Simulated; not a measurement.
A plane-wave DFT run (scalar-relativistic PAW potentials unless the input names others): input and command.

```yaml
crystal:
  lattice:
    - [-3.1302395629, 0.0, 0.0]
    - [-1.5651197814, -2.7108669814, 0.0]
    - [-0.9390718689, 0.0, 10.0359593112]
  atoms:
    - { symbol: Al, position: [0.0619490257, 0.3333333333, 0.9046143587] }
    - { symbol: Al, position: [0.2119490257, 0.3333333333, 0.4046143587] }
    - { symbol: Al, position: [0.6202823591, 0.6666666667, 0.1546143587] }
    - { symbol: Al, position: [0.4702823591, 0.6666666667, 0.6546143587] }
    - { symbol: "N", position: [0.3047176409, 0.3333333333, 0.0953856413] }
    - { symbol: "N", position: [0.1547176409, 0.3333333333, 0.5953856413] }
    - { symbol: "N", position: [0.5630509743, 0.6666666667, 0.3453856413] }
    - { symbol: "N", position: [0.4130509743, 0.6666666667, 0.8453856413] }
basis:
  ecutwfc: 420
kpoints:
  mp_grid: { grid: [8, 8, 3] }
hamiltonian:
  xc: pbe
scf:
  occupations: { method: fixed }
  max_iter: 60
output:
  forces: true
  eigenvalues: true
  stress: true
```

```bash
dft run input.yaml --threads 2 --pin off --max-ram 5120MiB --backend cpu --events-out ev --progress --plain --runs-dir out
```

Abridged log:
```
Basis set: ecut = 420 eV, 1659 PW (Γ), exchange–correlation on 48×48×144 points (8 copies of the dense FFT grid, shifted against one another)
Bands: 24, of which v1, the nominal top of the filled ones, is band 16 counted from 1 (15 counted from 0)
Symmetry: 1 space group operations
k-points: 98 of 192 (time reversal used)
SCF iter   1: F=—  HF=-3696.130975 eV  |F-HF|=—  |Δ(HF+E_count)|=         —  Δρ=1.82e-3  dr2=9.32e-3  ethr=1.77e-3  ⟨swp⟩=4.4  Hψ=10312  notcnv=0  defer=515
SCF iter   2: F=—  HF=-3696.131244 eV  |F-HF|=—  |Δ(HF+E_count)|=   2.69e-4  Δρ=2.15e-3  dr2=9.69e-3  ethr=2.91e-5  ⟨swp⟩=3.5  Hψ=4817  notcnv=0  defer=588
SCF iter   3: F=—  HF=-3696.129199 eV  |F-HF|=—  |Δ(HF+E_count)|=   2.05e-3  Δρ=4.56e-4  dr2=1.00e-4  ethr=2.91e-5  ⟨swp⟩=2.7  Hψ=3029  notcnv=0  defer=588
SCF iter   4: F=—  HF=-3696.129316 eV  |F-HF|=—  |Δ(HF+E_count)|=   1.17e-4  Δρ=1.62e-4  dr2=2.85e-5  ethr=3.14e-7  ⟨swp⟩=2.0  Hψ=3370  notcnv=0  defer=490
automatic band count: iteration 4 solves 23 bands in place of 24: the levels show a gap, and the empty bands left out lie too high to hold charge; the band table lists the bands solved (type scf.n_extra_bands for more)
SCF iter   5: F=—  HF=-3696.129258 eV  |F-HF|=—  |Δ(HF+E_count)|=   5.82e-5  Δρ=6.18e-5  dr2=5.72e-6  ethr=8.90e-8  ⟨swp⟩=2.1  Hψ=3418  notcnv=0  defer=263
SCF iter   6: F=—  HF=-3696.129258 eV  |F-HF|=—  |Δ(HF+E_count)|=   2.75e-8  Δρ=2.59e-5  dr2=4.72e-7  ethr=1.79e-8  ⟨swp⟩=2.4  Hψ=2975  notcnv=0  defer=265
SCF iter   7: F=-3696.129258 eV  HF=-3696.129258 eV  |F-HF|=2.58e-8  |Δ(HF+E_count)|=   1.27e-7  Δρ=8.15e-6  dr2=2.69e-8  ethr=3.13e-10  ⟨swp⟩=11.0  Hψ=12371  notcnv=0
SCF 1 converged in 7 iterations: F = -3696.129258 eV  dr2 = 2.69e-8
SCF converged after 7 iterations
Free energy (F): -3696.129258 eV
Harris-Foulkes:  -3696.129258 eV  (|F-HF|=2.58e-8)
Internal energy: -3696.129258 eV  (E = F + TS)
E sigma→0 (E₀):  -3696.129258 eV
Fermi energy:    7.341133 eV
--- Forces (eV/Å), atoms counted from 1 ---
  atom   1  Al    -1.17573186     0.33356036     0.10313120
  atom   2  Al     0.01689555    -0.00026098    -0.08047294
  atom   3  Al     0.20507239    -0.32381745     0.77812646
  atom   4  Al    -0.04852413    -0.04899562    -0.11059598
  atom   5  N      1.21650044     0.43388252    -0.44574620
  atom   6  N     -0.00025127    -0.01685655     0.04077436
  atom   7  N      0.03880727     0.03947809     0.06806328
  atom   8  N     -0.25274319    -0.41699245    -0.35335308
--- Stress (GPa, compression-positive) ---
       -5.778202       0.973250       6.305688
        0.973274       0.131751       1.246668
        6.305688       1.246691       2.858504
  P = ⅓ Tr σ = -0.9293 GPa (-9.293 kbar)
```

One setting here is unusual or wrong in general: fixed occupations typed without regard to the gap (scf.occupations: {"method": "gaussian", "width": 0.05} → {"method": "fixed"}). For this cell it did little harm to the result: the run converged in 7 SCF iterations (reference: 6) with an energy at zero smearing within 0.01 meV/atom of the reference's, pressure -0.93 GPa, largest force 1.366 eV/Å, gap on the mesh 3.30 eV. A reference run from the same start on usual settings converged with pressure -0.93 GPa, largest force 1.366 eV/Å, gap on the mesh 3.30 eV.

Time: 4.3 s on 2 threads of INTEL(R) XEON(R) PLATINUM 8581C CPU @ 2.30GHz (Emerald Rapids), on a shared host, peak memory 0.47 GiB.